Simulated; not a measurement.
**Band structure of CaSi₂**

```
Ca Si
1.0
     3.88439    0.00000    0.00000
    -1.94220    3.36398    0.00000
     0.00000    0.00000    4.91773
Ca Si
1 2
Direct
  0.00000 0.00000 0.00000
  0.66667 0.33333 0.58437
  0.33333 0.66667 0.41563
```

Atoms are numbered in the order listed.

Conventional cell: a = 3.884 Å, b = 3.884 Å, c = 4.918 Å, α = 90.00°, β = 90.00°, γ = 120.00°. Ca (atom 1) has 6 Si at 3.03 Å as nearest neighbours. Si (atom 2) is surrounded by 3 Si at 2.39 Å.

The cell is the one relaxed in the Materials Project (mp-8372), not relaxed further here; entries there can be hypothetical.

Level of theory: DFT, r2SCAN, all-electron LAPW, scalar-relativistic.

Sampling and basis: a Γ-centred 11×11×8 k mesh, Fermi–Dirac smearing of 0.03 eV, basis error target 0.5 meV/atom, no spin polarisation.

Points in fractions of the reciprocal vectors of this cell: Γ (0, 0, 0), M (0.5, 0, 0), K (0.333, 0.333, 0), A (0, 0, 0.5), L (0.5, 0, 0.5), H (0.333, 0.333, 0.5). The path joins them by straight lines in the order Γ–M–K–Γ–A–L–H–A–L; legs that retrace an earlier one aren't tabulated. Energies are in eV from the Fermi level.

Problem. Is there a gap?

Solution. none: bands cross the Fermi level, a metal.

Problem. List the levels between -8 and 1 eV at the symmetry points.

Solution. 
Γ: -4.53, -2.13, -1.88 (×2)
M: -3.41, -3.30, -0.99, -0.47
K: -5.74, -2.31 (×2)
A: -6.45, -1.58 (×2), 0.81 (×2)
L: -3.68, -3.48, -2.82, 0.37
H: -5.32, -2.89 (×2), 0.81

The run behind this (3 atoms in its input) needed 46 s of wall time on one thread (processor not recorded). The program was a development build.
